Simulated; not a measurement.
Runs of the program on BAs. The structure is cubic, space group F-43m (No. 216). The conventional cell has a = 4.777 Å, b = 4.777 Å, c = 4.777 Å, α = 90.00°, β = 90.00°, γ = 90.00°. As (site symmetry -43m) is surrounded by 4 B at 2.07 Å. B (site symmetry -43m) has 4 As at 2.07 Å as nearest neighbours.

```tsv
task	level	potentials or basis	spin	cell	k mesh	cutoff (eV)	smearing	scf mixing preconditioner	basis error allowed	other keys	mesh quality	gap on the mesh (eV)	pressure (GPa)	moment (μB)
single point	PBE	all-electron LAPW, scalar-relativistic	off	as given	5 × 5 × 5	287	fermi-dirac 0.03 eV	-	0.002 eV/atom	-	coarse	1.18	2.9	-
single point	RPBE+D3(BJ)	all-electron PAW datasets made for the crystal	collinear, ferromagnetic start	as given	10 × 10 × 10	340	cold 0.1 eV	-	-	-	not flagged	1.22	-13.3	0.00
band structure	PBE-LDA	all-electron PAW datasets made for the crystal	collinear, random start	volume scaled by 0.88	10 × 10 × 10	360	fermi-dirac 0.05 eV	-	-	-	not flagged	(a)	34.4	0.00
electron localisation function	r2SCAN+D4	all-electron PAW datasets made for the crystal	off	atoms moved at random	10 × 10 × 10	340	methfessel-paxton 0.1 eV	none	-	scf.occupations.method = methfessel_paxton; …	not flagged	1.19	-0.8	-
single point	PBE	all-electron LAPW, scalar-relativistic	off	as given	7 × 7 × 7	287	fermi-dirac 0.04 eV	-	0.002 eV/atom	-	not flagged	1.21	2.7	-
single point	PBEsol+D3(BJ)	all-electron PAW datasets made for the crystal	collinear, ferromagnetic start	as given	15 × 15 × 15	340	fermi-dirac 0.1 eV	-	-	kpoints.mp_grid.grid = 15 × 15 × 15	not flagged	(d)	-4.1	0.00
relaxation of cell and atoms	rPW86-PBE	all-electron LAPW, scalar-relativistic	non-collinear, ferromagnetic start	relaxed from: atoms moved at random, drawn with an rms of 0.02 Å	8 × 8 × 8	-	fermi-dirac 0.01 eV	-	0.001 eV/atom	-	not flagged	1.39	0.0	0.00
single point	PBE	all-electron LAPW, scalar-relativistic	off	as given	6 × 6 × 6	271	fermi-dirac 0.02 eV	-	0.003 eV/atom	-	not flagged	(b)	(c)	-
```

Task: Estimate the missing entries.

Result: (a) 1.41; (b) 1.28; (c) 2.8; (d) 1.09.

Caveats: some runs use coarse meshes; the starting moments weren't kept (some runs); an odd mesh through Γ misses points on the zone boundary, where band edges often lie (some runs).

A k mesh can miss the band edges, and the runs leave out spin-orbit coupling on As.

A gap of «none» marks a metal or a gap under the smearing width.

The runs don't all hold the same shells in valence.

Time and hardware: 8 timed runs behind this (inputs of 2 atoms) took 2 s to 8.4 min of wall time each (median 16 s), on one thread of Intel Xeon 6975P-C (Granite Rapids) or Intel Xeon Platinum 8259CL (Skylake/Cascade Lake). For example: PBE single point (3 runs), 2 to 3.5 s each; RPBE+D3(BJ) single point, 12 s; PBE-LDA band structure, 20 s; PBEsol+D3(BJ) single point, 26 s; rPW86-PBE cell relaxation, 8.4 min. Launch command: `dft run input.yaml --threads 1 --pin off --max-ram 2560MiB --backend cpu --events-out ev --progress --plain --runs-dir out`. Each time covers all that its run computed. The hosts were shared with other jobs. The program was a development build.
